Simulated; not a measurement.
From the elastic tensor of ScH₂ at 25 GPa (stress–strain coefficients) to moduli and sound speeds

Method: DFT LDA, scalar-relativistic, plane waves, PAW. Cutoff 420 eV, 16×16×16 k-points (Γ-centred), Fermi-Dirac smearing of 0.15 eV. No spin polarisation.

The structure is cubic, space group Fm-3m (No. 225). The conventional cell has a = 4.431 Å, b = 4.431 Å, c = 4.431 Å, α = 90.00°, β = 90.00°, γ = 90.00°. Sc (site symmetry m-3m) has 8 H at 1.92 Å as nearest neighbours. Around H (site symmetry -43m) lie 4 Sc at 1.92 Å.

In a metal, frequencies and elastic constants depend on the k mesh and the smearing, soft modes and shear constants most. Other phases may be more stable at this pressure.

Relaxed-ion constants (GPa, on the Cartesian axes of the calculation):
C11 = 264.3, C12 = 163.0, C13 = 163.0, C22 = 264.3, C23 = 163.0, C33 = 264.3, C44 = 107.2, C55 = 107.2, C66 = 107.2 GPa; the others vanish.

Density 3.586 g/cm³; 3 atoms in 21.75 Å³.

The values that follow are for a polycrystal of randomly turned grains, by Hill's mean where one number stands.

With S = C⁻¹: B_V = (C11+C22+C33+2(C12+C13+C23))/9, G_V = (C11+C22+C33−C12−C13−C23+3(C44+C55+C66))/15, 1/B_R = S11+S22+S33+2(S12+S13+S23), 15/G_R = 4(S11+S22+S33−S12−S13−S23)+3(S44+S55+S66); Hill is their mean. Then v_l = √((B+4G/3)/ρ), v_t = √(G/ρ), v_m = [(2/v_t³+1/v_l³)/3]^(−1/3) and Θ = (ħ/k_B)·v_m·(6π²n/V)^(1/3) for n atoms in the volume V; E = 9BG/(3B+G), ν = (3B−2G)/(2(3B+G)) and A^U = 5G_V/G_R + B_V/B_R − 6.

```
Bulk modulus, Voigt / Reuss / Hill          : 196.8 / 196.8 / 196.8 GPa
Shear modulus, Voigt / Reuss / Hill         : 84.6 / 74.1 / 79.3 GPa
Young's modulus                             : 210 GPa
Poisson ratio                               : 0.322
Pugh ratio B/G                              : 2.48
Universal anisotropy index                  : 0.71
Longitudinal and transverse sound speeds    : 9185 and 4703 m/s
Debye temperature from the mean sound speed : 810 K
```

Run time: the LDA elastic-constant run behind this (3 atoms in its input) took 2.1 min on one thread (processor not recorded). The program was a development build.
